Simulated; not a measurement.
# BaAu2: strain energy, fitted

BaAu2, P6/mmm, a = 4.880 Å, c = 4.236 Å. The structure is a COD entry; whether it is the stable form wasn't checked. The program: PBE, PAW, 420 eV, Γ-centred 12×12×10 mesh on 3 atoms, Gaussian smearing 0.10 eV; no spin polarisation. Series: biaxial strain in the a-b plane, c and atoms relaxed; x is the strain in per cent. y is the free energy over the unstrained cell, V0 = 29.115 Å³/atom.

```
x (%) y (meV/atom)
 -6.0             ?
 -4.0         34.91
 -2.0          8.03
  0.0          0.00
  2.0          7.04
  4.0         27.61
  6.0         60.25
```

Question: Fit y = c2 x² + c3 x³ to the other rows, turn c2 into a modulus, and predict the missing energy.

Answer: Least squares on the rows shown. y = 1.9673 x² − 0.050181 x³. In eV per unit strain² c2 is 19.67; M is the biaxial modulus (E = M V0 ε²): 19.67 × 160.2 / (29.115) = 108 GPa. At x = -6.0 the fit asked for gives 81.66 meV/atom. The run gave 86.09 meV/atom, so the fit is 4.43 meV/atom too low, 5.1 % of the span of the series, against an rms of 0.40 meV/atom on the fitted rows. The row lies outside the fitted range. With a term in x⁴ added, a fit to the same known rows predicts 85.09 meV/atom, so most of the miss is curvature that the known rows already hold.

Spin–orbit coupling is left out, which can shift energies with elements as heavy as these.

Wall times with 3 atoms in the input, where recorded: PBE single point, 20 s; PBE cell relaxation (6 runs), 69 to 81 s each. They ran on one thread (processor not recorded). The times give a sense of scale, and aren't a controlled comparison. The program was a development build.
